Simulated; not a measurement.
# SrHg: computed properties

Level of theory: DFT PBE, scalar-relativistic, plane waves, PAW.

Settings: cutoff 420 eV, Γ-centred mesh 10×10×10 on the computed 2-atom cell, Gaussian smearing of 0.10 eV; no spin polarisation.

The structure is relaxed at this level of theory with its symmetry kept. Whether it is the stable form of this composition wasn't checked.

```cif
data_structure
_symmetry_space_group_name_H-M 'Pm-3m'
_symmetry_Int_Tables_number 221
_cell_length_a 4.0159
_cell_length_b 4.0159
_cell_length_c 4.0159
_cell_angle_alpha 90.000
_cell_angle_beta 90.000
_cell_angle_gamma 90.000
_cell_volume 64.77
loop_
_atom_site_label
_atom_site_type_symbol
_atom_site_symmetry_multiplicity
_atom_site_Wyckoff_symbol
_atom_site_fract_x
_atom_site_fract_y
_atom_site_fract_z
_atom_site_occupancy
Sr1 Sr 1 b 0.50000 0.50000 0.50000 1
Hg1 Hg 1 a 0.00000 0.00000 0.00000 1
```

```
Space group                                                                           : Pm-3m (No. 221)
Volume per atom                                                                       : 32.38 Å³
Formation energy from the elements' standard states (Br, Hg as crystals; uncorrected) : -0.551 eV/atom
Kohn–Sham band gap                                                                    : none (metal)
Density of states at the Fermi level                                                  : 1.36 states/eV per cell
Bulk modulus                                                                          : 28.1 GPa
Its pressure derivative                                                               : 4.4
Bader charges (e)                                                                     : Sr (1 in the cell) 1.24, Hg (1 in the cell) -1.24
```

Spin-orbit coupling is left out, which matters for the bands of heavy elements.

Time and hardware: 11 of the runs behind this took 2.9 to 27 s of wall time each (median 5.8 s), on 1 to 2 threads of Arm Neoverse V1 (where recorded). Among them: PBE single point (8 runs), 5.3 to 27 s each on one thread; PBE cell relaxation, 8.6 s on 2 threads. Each time covers all that its run computed. Some hosts were shared with other jobs. The program was a development build.
